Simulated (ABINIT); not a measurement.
# HgSe (F-43m) in ABINIT: further runs

The runs below take HgSe through equation of state, with PBE, PBE+D3, PBE+D3(BJ), PBE+D4.

Program: ABINIT 10.8.3 (patched build). These are calculated values, not measurements. Logs are shortened: lines on timing, memory, paths and dates and some standing lists are left out, and cuts for length are marked. The log counts tension as positive stress, the text compression.

**What was measured.**

“The pseudo-binary mercury chalcogenide alloy HgSe0.7S0.3 at high pressure: a mechanism of the zinc blende/cinnabar reconstructive phase transition”, 2002, arxiv:cond-mat/0209548 quotes, for a bulk crystal of HgSe: bulk modulus 51.6 ± 0.2 GPa.

The results are compared with them further down.

## Step 1: The structure

The structure is cubic, space group F-43m (No. 216). The conventional cell has a = 6.078 Å, b = 6.078 Å, c = 6.078 Å, α = 90.00°, β = 90.00°, γ = 90.00°. Around Hg (site symmetry -43m) lie 4 Se at 2.63 Å. Se (site symmetry -43m) is surrounded by 4 Hg at 2.63 Å.

## Step 2: Equation of state, PBE

Contents of run.py:

```python
import json, os
import numpy as np
from ase.eos import EquationOfState
from ase.units import GPa
from ase.calculators.abinit import Abinit, AbinitProfile
from ase import Atoms

atoms = Atoms(['Hg', 'Se'],
              cell=[[0.0, 3.039, 3.039], [3.039, 0.0, 3.039], [3.039, 3.039, 0.0]],
              scaled_positions=[[0.0, 0.0, 0.0], [0.75, 0.75, 0.75]],
              pbc=True)

profile = AbinitProfile(command='abinit', pp_paths=[os.path.abspath('pseudos')])
params = dict(
    pps='pawxml', xc='PBE',
    ecut=517.0163,
    pawecutdg=1034.0327,
    pawxcdev=0,
    kptopt=1,
    ngkpt=[8, 8, 8],
    nshiftk=1,
    shiftk=[0.0, 0.0, 0.0],
    ixc=11,
    nband=13,
    occopt=3,
    tsmear=0.05,
    nstep=100,
    tolvrs=1e-09,
    prtwf=0,
    prtden=0,
)

cell0 = atoms.cell.copy()
volumes, energies = [], []
for i, x in enumerate([0.94, 0.96, 0.98, 1.0, 1.02, 1.04, 1.06]):
    atoms.set_cell(cell0 * x ** (1 / 3), scale_atoms=True)
    atoms.calc = Abinit(profile=profile, directory=f'v{i}', **params)
    volumes.append(atoms.get_volume() / len(atoms))
    energies.append(atoms.get_potential_energy(force_consistent=True) / len(atoms))
    print(f'{x:5.2f} {volumes[-1]:10.5f} A^3/atom {energies[-1]:14.6f} eV/atom', flush=True)
    json.dump(dict(volumes=volumes, energies=energies), open('results.json', 'w'))
v0, e0, b0 = EquationOfState(volumes, energies, eos='birchmurnaghan').fit()
print(f'V0 {v0:.4f} A^3/atom  E0 {e0:.6f} eV/atom  B0 {b0 / GPa:.2f} GPa')
```

Potentials or basis: JTH PAW PBE v2.0.

Command:

```console
$ python run.py
```

The program printed:

```text
0.94   26.38274 A^3/atom    -704.850691 eV/atom
 0.96   26.94408 A^3/atom    -704.880782 eV/atom
 0.98   27.50541 A^3/atom    -704.906284 eV/atom
 1.00   28.06675 A^3/atom    -704.925616 eV/atom
 1.02   28.62808 A^3/atom    -704.940540 eV/atom
 1.04   29.18942 A^3/atom    -704.951772 eV/atom
 1.06   29.75075 A^3/atom    -704.958657 eV/atom
V0 30.6640 A^3/atom  E0 -704.962846 eV/atom  B0 46.59 GPa
```

abinit.in:

```text
ecut 517.0163 eV
ixc 11
kptopt 1
natom 2
nband 13
ngkpt
8 8 8
nshiftk 1
nsppol 1
nstep 100
occopt 3
pawecutdg 1034.0327 eV
pawxcdev 0
prtden 0
prtwf 0
shiftk
0.0 0.0 0.0
tolvrs 1e-09
tsmear 0.05 eV
#Definition of the unit cell
acell
1.00000000000000 1.00000000000000 1.00000000000000 Angstrom
rprim
0.00000000000000 3.09860336734112 3.09860336734112
3.09860336734112 0.00000000000000 3.09860336734112
3.09860336734112 3.09860336734112 0.00000000000000
chkprim 0 # Allow non-primitive cells
#Definition of the atom types
ntypat 2
znucl 34 80
#Enumerate different atomic species
typat
 2 1
pseudos "./pseudos/Se.GGA_PBE-JTH.xml,
./pseudos/Hg.GGA_PBE-JTH.xml"
#Definition of the atoms
xcart
0.00000000000000 0.00000000000000 0.00000000000000
8.78326760530618 8.78326760530618 8.78326760530618
chkexit 1 # abinit.exit file in the running directory terminates after the current SCF
```

abinit.abo:

```text
.Version 10.8.3 of ABINIT
 Symmetries : space group F-4 3 m (#216); Bravais cF (face-center cubic)
================================================================================
 Values of the parameters that define the memory need of the present run
     intxc =       0    ionmov =       0      iscf =      17    lmnmax =      18
     lnmax =       6     mgfft =      36  mpssoang =       3    mqgrid =    3001
     natom =       2  nloc_mem =       2    nspden =       1   nspinor =       1
    nsppol =       1      nsym =      24    n1xccc =       1    ntypat =       2
    occopt =       3   xclevel =       2
       mpw =        1604          nfft =       46656          nkpt =          29
 PAW method is used; the additional fine FFT grid is defined by:
   mgfftf=        48    nfftf =    110592
================================================================================
================================================================================

--------------------------------------------------------------------------------
------------- Echo of variables that govern the present computation ------------
--------------------------------------------------------------------------------
 -outvars: echo values of preprocessed input variables --------
            acell      1.8897261259E+00  1.8897261259E+00  1.8897261259E+00 Bohr
              amu      7.89600000E+01  2.00590000E+02
          chkexit           1
          chkprim           0
             ecut      1.89999986E+01 Hartree
              ixc          11
         kptrlatt        8    0    0      0    8    0      0    0    8
          kptrlen      6.62475529E+01
            natom           2
            nband          13
            ngfft          36      36      36
          ngfftdg          48      48      48
             nkpt          29
            nstep         100
             nsym          24
           ntypat           2
           occopt           3
        pawecutdg      3.80000008E+01 Hartree
         pawxcdev           0
           prtden           0
            prtwf           0
            rprim      0.0000000000E+00  3.0986033673E+00  3.0986033673E+00
                       3.0986033673E+00  0.0000000000E+00  3.0986033673E+00
[... 188 lines left out ...]

--- !EnergyTerms
iteration_state     : {dtset: 1, }
comment             : Components of total free energy in Hartree
kinetic             :  1.38872276359807E+01
hartree             :  1.24860609041565E+01
xc                  : -9.52064099370915E+00
Ewald energy        : -4.01653175360209E+01
psp_core            :  3.31579295750488E+00
local_psp           : -3.52596286577271E+01
PAW spherical_terms :  3.44302399912374E+00
internal            : -5.18134816906914E+01
'-kT*entropy'       : -2.39149547247257E-05
total_energy        : -5.18135056056461E+01
total_energy_eV     : -1.40991731379354E+03
...

--- !EnergyTermsDC
iteration_state     : {dtset: 1, }
comment             : '"Double-counting" decomposition of free energy'
band_energy         : -3.25860895202533E+00
Ewald energy        : -4.01653175360209E+01
psp_core            :  3.31579295750488E+00
xc_dc               : -1.45318576926939E+01
PAW spherical_terms :  2.82652245099353E+00
internal            : -5.18134687722417E+01
'-kT*entropy'       : -2.39149547247257E-05
total_energy_dc     : -5.18134926871964E+01
total_energy_dc_eV  : -1.40991696226461E+03
...

--- !EnergyTermsWithPAWCore
iteration_state     : {dtset: 1, }
comment             : 'Components of total free energy, including PAW core contributions'
Total energy        : -2.20528252452680E+04
Total energy DC     : -2.20528252323496E+04
Total energy (eV)   : -6.00087945564109E+05
Total energy DC (eV): -6.00087945212580E+05
...

 Cartesian components of stress tensor (hartree/bohr^3)
  sigma(1 1)= -5.08843841E-05  sigma(3 2)=  0.00000000E+00
  sigma(2 2)= -5.08843841E-05  sigma(3 1)=  0.00000000E+00
  sigma(3 3)= -5.08843841E-05  sigma(2 1)=  0.00000000E+00

-Cartesian components of stress tensor (GPa)         [Pressure=  1.4971E+00 GPa]
- sigma(1 1)= -1.49707027E+00  sigma(3 2)=  0.00000000E+00
- sigma(2 2)= -1.49707027E+00  sigma(3 1)=  0.00000000E+00
- sigma(3 3)= -1.49707027E+00  sigma(2 1)=  0.00000000E+00

== END DATASET(S) ==============================================================
================================================================================

 -outvars: echo values of variables after computation  --------
            acell      1.8897261259E+00  1.8897261259E+00  1.8897261259E+00 Bohr
           etotal     -5.1813492687E+01
            fcart     -1.5807274189E-29  1.0059174484E-29  1.4370249263E-30
                       1.5807274189E-29 -1.0059174484E-29 -1.4370249263E-30
            rprim      0.0000000000E+00  3.0986033673E+00  3.0986033673E+00
                       3.0986033673E+00  0.0000000000E+00  3.0986033673E+00
                       3.0986033673E+00  3.0986033673E+00  0.0000000000E+00
           strten     -5.0884384073E-05 -5.0884384073E-05 -5.0884384073E-05
                       0.0000000000E+00  0.0000000000E+00  0.0000000000E+00
           xangst      0.0000000000E+00  0.0000000000E+00  0.0000000000E+00
                       4.6479050510E+00  4.6479050510E+00  4.6479050510E+00
             xred      0.0000000000E+00  0.0000000000E+00  0.0000000000E+00
                       7.5000000000E-01  7.5000000000E-01  7.5000000000E-01
 Calculation completed.
```

Run time: 5.7 min. Hardware: 1 thread of Arm Neoverse V1, shared host; peak memory 0.13 GiB.

What came out:

```yaml
Equilibrium_volume: "30.66 Å³/atom (rough: see the caveat)"
Bulk_modulus: 47 GPa (rough)
```

Energy against volume, from the lowest point:
| volume (Å³/atom) | energy (meV/atom) |
| --- | --- |
| 26.383 | 107.97 |
| 26.944 | 77.88 |
| 27.505 | 52.37 |
| 28.067 | 33.04 |
| 28.628 | 18.12 |
| 29.189 | 6.88 |
| 29.751 | 0.00 |

Caveat: pressures at fixed basis lie under the slope of the energies; the minimum lies near or beyond the end of the volumes run; the log and the count of SCF iterations are those of the last ABINIT call alone.

## Step 3: Equation of state, PBE+D3

run.py: that of step 2 with these lines changed.

```diff
@@ -4,2 +4,4 @@
 from ase.units import GPa
+from ase.calculators.mixing import SumCalculator
+from dftd3.ase import DFTD3
 from ase.calculators.abinit import Abinit, AbinitProfile
@@ -36,5 +38,6 @@
     atoms.set_cell(cell0 * x ** (1 / 3), scale_atoms=True)
-    atoms.calc = Abinit(profile=profile, directory=f'v{i}', **params)
+    atoms.calc = SumCalculator([Abinit(profile=profile, directory=f'v{i}', **params), DFTD3(method='pbe', damping='d3zero')])
     volumes.append(atoms.get_volume() / len(atoms))
-    energies.append(atoms.get_potential_energy(force_consistent=True) / len(atoms))
+    dft, disp = atoms.calc.mixer.calcs
+    energies.append((dft.get_property('free_energy', atoms) + disp.get_property('energy', atoms)) / len(atoms))
     print(f'{x:5.2f} {volumes[-1]:10.5f} A^3/atom {energies[-1]:14.6f} eV/atom', flush=True)
```

Potentials or basis: JTH PAW PBE v2.0.

Command:

```console
$ python run.py
```

The program printed:

```text
0.94   26.38274 A^3/atom    -705.189918 eV/atom
 0.96   26.94408 A^3/atom    -705.209977 eV/atom
 0.98   27.50541 A^3/atom    -705.225857 eV/atom
 1.00   28.06675 A^3/atom    -705.235968 eV/atom
 1.02   28.62808 A^3/atom    -705.242080 eV/atom
 1.04   29.18942 A^3/atom    -705.244902 eV/atom
 1.06   29.75075 A^3/atom    -705.243761 eV/atom
V0 29.3029 A^3/atom  E0 -705.244828 eV/atom  B0 50.13 GPa
```

abinit.in:

```text
ecut 517.0163 eV
ixc 11
kptopt 1
natom 2
nband 13
ngkpt
8 8 8
nshiftk 1
nsppol 1
nstep 100
occopt 3
pawecutdg 1034.0327 eV
pawxcdev 0
prtden 0
prtwf 0
shiftk
0.0 0.0 0.0
tolvrs 1e-09
tsmear 0.05 eV
#Definition of the unit cell
acell
1.00000000000000 1.00000000000000 1.00000000000000 Angstrom
rprim
0.00000000000000 3.09860336734112 3.09860336734112
3.09860336734112 0.00000000000000 3.09860336734112
3.09860336734112 3.09860336734112 0.00000000000000
chkprim 0 # Allow non-primitive cells
#Definition of the atom types
ntypat 2
znucl 34 80
#Enumerate different atomic species
typat
 2 1
pseudos "./pseudos/Se.GGA_PBE-JTH.xml,
./pseudos/Hg.GGA_PBE-JTH.xml"
#Definition of the atoms
xcart
0.00000000000000 0.00000000000000 0.00000000000000
8.78326760530618 8.78326760530618 8.78326760530618
chkexit 1 # abinit.exit file in the running directory terminates after the current SCF
```

abinit.abo:

```text
.Version 10.8.3 of ABINIT
 Symmetries : space group F-4 3 m (#216); Bravais cF (face-center cubic)
================================================================================
 Values of the parameters that define the memory need of the present run
     intxc =       0    ionmov =       0      iscf =      17    lmnmax =      18
     lnmax =       6     mgfft =      36  mpssoang =       3    mqgrid =    3001
     natom =       2  nloc_mem =       2    nspden =       1   nspinor =       1
    nsppol =       1      nsym =      24    n1xccc =       1    ntypat =       2
    occopt =       3   xclevel =       2
       mpw =        1604          nfft =       46656          nkpt =          29
 PAW method is used; the additional fine FFT grid is defined by:
   mgfftf=        48    nfftf =    110592
[... 270 lines left out ...]

 -outvars: echo values of variables after computation  --------
            acell      1.8897261259E+00  1.8897261259E+00  1.8897261259E+00 Bohr
           etotal     -5.1813492687E+01
            fcart     -1.5807274189E-29  1.0059174484E-29  1.4370249263E-30
                       1.5807274189E-29 -1.0059174484E-29 -1.4370249263E-30
            rprim      0.0000000000E+00  3.0986033673E+00  3.0986033673E+00
                       3.0986033673E+00  0.0000000000E+00  3.0986033673E+00
                       3.0986033673E+00  3.0986033673E+00  0.0000000000E+00
           strten     -5.0884384073E-05 -5.0884384073E-05 -5.0884384073E-05
                       0.0000000000E+00  0.0000000000E+00  0.0000000000E+00
           xangst      0.0000000000E+00  0.0000000000E+00  0.0000000000E+00
                       4.6479050510E+00  4.6479050510E+00  4.6479050510E+00
             xred      0.0000000000E+00  0.0000000000E+00  0.0000000000E+00
                       7.5000000000E-01  7.5000000000E-01  7.5000000000E-01
 Calculation completed.
```

Wall time 5.8 min (1 thread of Arm Neoverse V1, shared host); peak memory 0.13 GiB.

What came out:

- Equilibrium volume: 29.30 Å³/atom
- Bulk modulus: 50 GPa
- Pressure derivative of the bulk modulus: 4.4 (rough: it moves with the points fitted)

Energy against volume, from the lowest point:
```tsv
volume (Å³/atom)	energy (meV/atom)
26.383	54.98
26.944	34.92
27.505	19.05
28.067	8.93
28.628	2.82
29.189	0.00
29.751	1.14
```

Caveat: pressures at fixed basis lie under the slope of the energies; the log and the count of SCF iterations are those of the last ABINIT call alone. The run has no spin-orbit coupling, so splittings on Hg are missing.

## Step 4: Equation of state, PBE+D3(BJ)

run.py: that of step 3 with these lines changed.

```diff
@@ -38,3 +38,3 @@
     atoms.set_cell(cell0 * x ** (1 / 3), scale_atoms=True)
-    atoms.calc = SumCalculator([Abinit(profile=profile, directory=f'v{i}', **params), DFTD3(method='pbe', damping='d3zero')])
+    atoms.calc = SumCalculator([Abinit(profile=profile, directory=f'v{i}', **params), DFTD3(method='pbe', damping='d3bj')])
     volumes.append(atoms.get_volume() / len(atoms))
@@ -44,3 +44,3 @@
     json.dump(dict(volumes=volumes, energies=energies), open('results.json', 'w'))
-v0, e0, b0 = EquationOfState(volumes, energies, eos='birchmurnaghan').fit()
+v0, e0, b0 = EquationOfState(volumes, energies, eos='sjeos').fit()
 print(f'V0 {v0:.4f} A^3/atom  E0 {e0:.6f} eV/atom  B0 {b0 / GPa:.2f} GPa')
```

Command:

```console
$ python run.py
```

It took 5.8 min on 1 thread of Arm Neoverse V1, shared host; peak memory 0.13 GiB.

It converged, with:

```yaml
Equilibrium_volume: 29.48 Å³/atom
Bulk_modulus: 51 GPa
Pressure_derivative_of_the_bulk_modulus: "4.2 (rough: it moves with the points fitted)"
```

Energy against volume, from the lowest point:
| volume (Å³/atom) | energy (meV/atom) |
| --- | --- |
| 26.383 | 61.96 |
| 26.944 | 40.31 |
| 27.505 | 22.93 |
| 28.067 | 11.41 |
| 28.628 | 4.00 |
| 29.189 | 0.00 |
| 29.751 | 0.09 |

Caveat: pressures at fixed basis lie under the slope of the energies; the log and the count of SCF iterations are those of the last ABINIT call alone. Spin-orbit coupling is left out, which matters for the levels of Hg.

## Step 5: Equation of state, PBE+D4

run.py: that of step 4 with these lines changed.

```diff
@@ -5,3 +5,3 @@
 from ase.calculators.mixing import SumCalculator
-from dftd3.ase import DFTD3
+from dftd4.ase import DFTD4
 from ase.calculators.abinit import Abinit, AbinitProfile
@@ -38,3 +38,3 @@
     atoms.set_cell(cell0 * x ** (1 / 3), scale_atoms=True)
-    atoms.calc = SumCalculator([Abinit(profile=profile, directory=f'v{i}', **params), DFTD3(method='pbe', damping='d3bj')])
+    atoms.calc = SumCalculator([Abinit(profile=profile, directory=f'v{i}', **params), DFTD4(method='pbe')])
     volumes.append(atoms.get_volume() / len(atoms))
@@ -44,3 +44,3 @@
     json.dump(dict(volumes=volumes, energies=energies), open('results.json', 'w'))
-v0, e0, b0 = EquationOfState(volumes, energies, eos='sjeos').fit()
+v0, e0, b0 = EquationOfState(volumes, energies, eos='birchmurnaghan').fit()
 print(f'V0 {v0:.4f} A^3/atom  E0 {e0:.6f} eV/atom  B0 {b0 / GPa:.2f} GPa')
```

Command:

```console
$ python run.py
```

Wall time 5.8 min (1 thread of Arm Neoverse V1, shared host); peak memory 0.13 GiB.

The run converged. Its results:

* Equilibrium volume: 29.48 Å³/atom
* Bulk modulus: 51 GPa
* Pressure derivative of the bulk modulus: 4.2 (rough: it moves with the points fitted)

Energy against volume, from the lowest point:
```tsv
volume (Å³/atom)	energy (meV/atom)
26.383	62.24
26.944	40.48
27.505	23.02
28.067	11.45
28.628	4.01
29.189	0.00
29.751	0.09
```

Caveat: pressures at fixed basis lie under the slope of the energies; the log and the count of SCF iterations are those of the last ABINIT call alone. The run has no spin-orbit coupling, so splittings on Hg are missing.

## Step 6: Overview

| level | dispersion computed by | V0 of scaled cells (Å³/atom) | B0 (GPa) |
| --- | --- | --- | --- |
| PBE | - | - | - |
| PBE+D3 | simple-dftd3 1.7.0 | 29.30 | 50 |
| PBE+D3(BJ) | simple-dftd3 1.7.0 | 29.48 | 51 |
| PBE+D4 | dftd4 4.3.1 | 29.48 | 51 |

Alike in all rows: task equation of state; potentials or basis JTH PAW PBE v2.0; no spin polarisation; cell as given; k mesh 8 × 8 × 8; cutoff (eV) 517; smearing fermi-dirac 0.05 eV.

Caveats: pressures at fixed basis lie under the slope of the energies; the minimum lies near or beyond the end of the volumes run (some runs).

Total energies depend on the potentials used, so only differences within one code and one set of settings carry meaning.

## Step 7: How close it comes

Step 3. Against the measured bulk modulus of HgSe, 51.6 GPa (quoted in “The pseudo-binary mercury chalcogenide alloy HgSe0.7S0.3 at high pressure: a mechanism of the zinc blende/cinnabar reconstructive phase transition”, 2002, arxiv:cond-mat/0209548), the calculated 50 GPa is off by -2.9 %. The fit is for a static lattice scaled at fixed shape and fixed fractional positions.

Step 4. Against the measured bulk modulus of HgSe, 51.6 GPa (quoted in “The pseudo-binary mercury chalcogenide alloy HgSe0.7S0.3 at high pressure: a mechanism of the zinc blende/cinnabar reconstructive phase transition”, 2002, arxiv:cond-mat/0209548), the calculated 51 GPa is off by -1.7 %. The fit is for a static lattice scaled at fixed shape and fixed fractional positions.

Step 5. A measured bulk modulus of HgSe is 51.6 GPa (quoted in “The pseudo-binary mercury chalcogenide alloy HgSe0.7S0.3 at high pressure: a mechanism of the zinc blende/cinnabar reconstructive phase transition”, 2002, arxiv:cond-mat/0209548); the calculated 51 GPa misses it by -1.4 %. The fit is for a static lattice scaled at fixed shape and fixed fractional positions.
